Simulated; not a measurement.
input.yaml

```yaml
crystal:
  lattice:
    - [8.8578477453, 0.0, 0.0]
    - [-4.4289238726, 7.6711211703, 0.0]
    - [0.0, 0.0, 26.5320017988]
  atoms:
    - { symbol: Cl, position: [0.7141605551, 1.0937345465, 0.5949672873] }
    - { symbol: Si, position: [0.4322632417, 0.9349938285, 0.6048211307] }
    - { symbol: Cl, position: [0.3594944864, 1.1612774036, 0.5904791931] }
    - { symbol: Cl, position: [0.4023579577, 0.6579714423, 0.5970222763] }
    - { symbol: H, position: [0.4222350517, 0.937714879, 0.661214947] }
basis:
  ecutwfc: 420
kpoints:
  mp_grid: { grid: [2, 2, 1] }
hamiltonian:
  xc: pbe
  dispersion: d3bj
scf:
  occupations: { method: gaussian, width: 0.05 }
output:
  forces: true
  eigenvalues: true
  write_density: true
  volumetric_format: npy
efield:
  axis: 3
  dipole_correction: true
  ramp_width: 0.04
```

Run as
```bash
dft run input.yaml --threads 4 --pin off --max-ram 10240MiB --backend cpu --events-out ev --progress --plain --runs-dir out
```

All numbers below come from an electronic-structure code, DFT PBE+D3(BJ), scalar-relativistic, plane waves, PAW.

Part of what the program printed, abridged (iterations and final results):

```
SCF iter   1: F=—  HF=-3892.635899 eV  |F-HF|=—  |Δ(HF+E_count)|=         —  Δρ=9.27e-4  dr2=3.08e-2  ethr=1.77e-3  p=0.014 e·Å  D=1.45e-3 V/Å  ΔV_dip=-0.04 eV  dr2_dipole=6.54e-4  V_vac-E_F(+/−)=6.59/6.63 eV  ⟨swp⟩=9.8  Hψ=533  notcnv=0
efield: sawtooth ramp at fractional position 0.1058 (placed from the atoms, in the widest stretch of the axis that holds none; the zero of the levels goes with the place), width 0.0400; the density the first Hamiltonian is built on has a dipole p = 0.014 e·Å; the dipole correction subtracts the counter field D = 1.45e-3 V/Å, which shifts the + side's vacuum level by -0.04 eV against the − side's; the planar-averaged density in the ramp window peaks in size at 9.6e-8 e/Å³
SCF iter   2: F=—  HF=-3892.630926 eV  |F-HF|=—  |Δ(HF+E_count)|=   4.97e-3  Δρ=5.45e-4  dr2=7.70e-3  ethr=1.19e-4  p=0.065 e·Å  D=6.51e-3 V/Å  ΔV_dip=-0.17 eV  dr2_dipole=8.87e-10  V_vac-E_F(+/−)=6.56/6.73 eV  ⟨swp⟩=3.0  Hψ=171  notcnv=0  defer=4
SCF iter   3: F=—  HF=-3892.630693 eV  |F-HF|=—  |Δ(HF+E_count)|=   2.33e-4  Δρ=2.27e-4  dr2=1.60e-3  ethr=2.96e-5  p=0.065 e·Å  D=6.50e-3 V/Å  ΔV_dip=-0.17 eV  dr2_dipole=6.61e-6  V_vac-E_F(+/−)=6.59/6.77 eV  ⟨swp⟩=2.0  Hψ=118  notcnv=0  defer=4
SCF iter   4: F=—  HF=-3892.631243 eV  |F-HF|=—  |Δ(HF+E_count)|=   5.50e-4  Δρ=1.03e-4  dr2=2.85e-4  ethr=6.15e-6  p=0.067 e·Å  D=6.69e-3 V/Å  ΔV_dip=-0.18 eV  dr2_dipole=6.06e-6  V_vac-E_F(+/−)=6.61/6.78 eV  ⟨swp⟩=2.8  Hψ=114  notcnv=0  defer=4
SCF iter   5: F=—  HF=-3892.631596 eV  |F-HF|=—  |Δ(HF+E_count)|=   3.53e-4  Δρ=3.12e-5  dr2=2.56e-5  ethr=1.09e-6  p=0.071 e·Å  D=7.15e-3 V/Å  ΔV_dip=-0.19 eV  dr2_dipole=2.59e-7  V_vac-E_F(+/−)=6.61/6.80 eV  ⟨swp⟩=2.0  Hψ=115  notcnv=0  defer=4
SCF iter   6: F=—  HF=-3892.631755 eV  |F-HF|=—  |Δ(HF+E_count)|=   1.58e-4  Δρ=8.80e-6  dr2=1.46e-6  ethr=9.86e-8  p=0.073 e·Å  D=7.29e-3 V/Å  ΔV_dip=-0.19 eV  dr2_dipole=2.50e-9  V_vac-E_F(+/−)=6.61/6.81 eV  ⟨swp⟩=2.0  Hψ=110  notcnv=0  defer=4
SCF iter   7: F=-3892.631759 eV  HF=-3892.631759 eV  |F-HF|=1.39e-7  |Δ(HF+E_count)|=   4.59e-6  Δρ=2.47e-6  dr2=8.87e-8  ethr=3.85e-10  p=0.073 e·Å  D=7.28e-3 V/Å  ΔV_dip=-0.19 eV  dr2_dipole=7.34e-15  V_vac-E_F(+/−)=6.61/6.81 eV  ⟨swp⟩=16.0  Hψ=481  notcnv=0
SCF 1 converged in 7 iterations: F = -3892.631759 eV  dr2 = 8.87e-8
SCF converged after 7 iterations
Free energy (F): -3892.631759 eV
Harris-Foulkes:  -3892.631759 eV  (|F-HF|=1.39e-7)
Internal energy: -3892.631759 eV  (E = F + TS)
E sigma→0 (E₀):  -3892.631759 eV
Fermi energy:    -6.211242 eV
Dipole field:    D = 0.007279 V/Å  (p = 0.072526 e·Å, saw-weighted, corrected)
Work function:   Φ+ = 6.6140 eV   Φ− = 6.8071 eV
Levels:          The Fermi level and band energies are counted from a zero that moves with the ramp; work functions are not
--- Per-component energies (eV) ---
  E_band       = -297.198277
  E_kinetic    = 525.965867
  E_local      = -4932.796351  (includes V_loc(G=0)·N_el)
  E_nonlocal   = 110.101775
  E_hartree    = 2204.052806
  E_xc         = -379.499544
  E_vxc        = -416.212924  (∫ρ·V_xc dr)
  E_paw        = -2489.830781  (= ΣΔE_a)
  E_vpaw       = 7.496641  (= ΣTr[D̂ρ^β])
  E_aug_tail   = -0.000922  (compensation charges beyond the density's cutoff)
  E_efield     = 0.000264  (sawtooth field / dipole correction)
  E_vefield    = 0.138476  (∫n·V_field dr)
  E_ewald      = 1069.555002
  E_disp       = -0.179874  (pairwise vdW)
  E_smearing   =  0.000000  (= −TS)
--- Forces (eV/Å), atoms counted from 1 ---
  atom   1  Cl    -1.45925810    -1.00310247    -0.21396390
  atom   2  Si     1.95329166     1.48044995     1.05721701
  atom   3  Cl     1.46754724    -2.29577123    -0.13325872
  atom   4  Cl    -1.54396512     2.10373870    -0.36710184
  atom   5  H     -0.41757562    -0.28529565    -0.34285897
--- Band table (eV) ---
  k-point 0: bands = ["-20.5845", "-20.0848", "-19.8238", "-13.3895", "-9.7383", "-9.7292", "-9.3236", "-8.1279", "-7.7865", "-7.7170", "-7.6549", "-7.3977", "-7.2130", "-5.2095", "-1.6555", "-0.5651", "-0.4818", "0.1415"]
  k-point 1: bands = ["-20.5812", "-20.0901", "-19.8229", "-13.3705", "-9.8521", "-9.7257", "-9.2684", "-8.1579", "-7.8008", "-7.6922", "-7.6550", "-7.3624", "-7.2325", "-5.0373", "-1.6547", "-0.9501", "-0.3344", "0.5544"]
  k-point 2: bands = ["-20.5839", "-20.0851", "-19.8244", "-13.3874", "-9.7355", "-9.7252", "-9.3268", "-8.1192", "-7.7884", "-7.7208", "-7.6657", "-7.3983", "-7.2356", "-5.1975", "-1.6514", "-0.4650", "-0.3420", "0.4951"]
  k-point 3: bands = ["-20.5813", "-20.0895", "-19.8234", "-13.3701", "-9.8491", "-9.7267", "-9.2729", "-8.1554", "-7.7970", "-7.6959", "-7.6477", "-7.3595", "-7.2492", "-5.0338", "-1.6256", "-0.9340", "-0.3257", "0.5177"]
```

Self-consistency was reached.

The run took 3.9 s on 4 threads of Arm Neoverse V1, with other jobs on the host, peak memory 1.5 GiB.